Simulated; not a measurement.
# Nb2O5 under pressure: fit and missing row

Nb2O5, C2/m, a = 12.868 Å, b = 3.820 Å, c = 3.958 Å, β = 90.7°. The structure is a Materials Project entry; whether it is the stable form wasn't checked. The program: PBEsol, PAW, 420 eV, Γ-centred 8×8×8 mesh on 7 atoms, Gaussian smearing 0.02 eV; no spin polarisation. Cell and atoms are relaxed at each pressure, and no other structure is tried, so the rows at high pressure may lie past a change of phase.

| V (Å³/atom) | P (GPa) |
| --- | --- |
| ? | 20.00 |
| 13.187 | 10.02 |
| 13.508 | 5.03 |
| 13.733 | 2.00 |
| 13.899 | -0.01 |
| 14.087 | -2.04 |

**Question.** Take V0 = 13.899 Å³/atom, count pressures from its P0 = -0.01 GPa, fit the third-order Birch–Murnaghan form to the other rows, and predict the missing volume.

**Answer.** With the Eulerian strain f = ½[(V0/V)^(2/3) − 1] and y = (P − P0)/[3f(1 + 2f)^(5/2)], the form is the line y = B0 + 1.5 B0 (B0′ − 4) f. Rows (f, y): 0.01784, 171.7; 0.00960, 166.9; 0.00402, 163.4; -0.00446, 155.2. Means f = 0.006750, y = 164.30; Σ(Δf)² = 0.0002642, ΣΔfΔy = 0.1939; the slope is their ratio. y = 159.3 + 734.0 f GPa, so B0 = 159.3 GPa and B0′ = 4 + 2 × (734.0)/(3 × 159.3) = 7.07. P = 20.00 GPa is met at f = 0.03141 (y = 182.35), so V = V0 (1 + 2f)^(−3/2) = 12.685 Å³/atom. The run gave 12.638 Å³/atom, so the fit is 0.047 Å³/atom too high, 3.2 % of the span of the series, against an rms of 0.001 Å³/atom on the fitted rows. The row lies outside the fitted range. The points of y bend away from a line: a fourth-order term fitted to them gives P = 20.11 GPa at this row's volume (the line 21.08, the run 20.00). With a term in f² added B0′ becomes 7.84, so this figure hangs on the form.

Time and hardware: 11 of the runs behind this (inputs of 7 atoms) took 13 s to 2.4 min of wall time each (median 42 s), on 2 threads of Intel Xeon 6975P-C (Granite Rapids) or Intel Xeon at 2.7 GHz. Of these: PBEsol cell relaxation, 2.4 min. Launch command: `dft run input.yaml --threads 2 --pin off --max-ram 5120MiB --backend cpu --events-out ev --progress --plain --runs-dir out`. The hosts were shared, so the times are rough. The program was a development build.
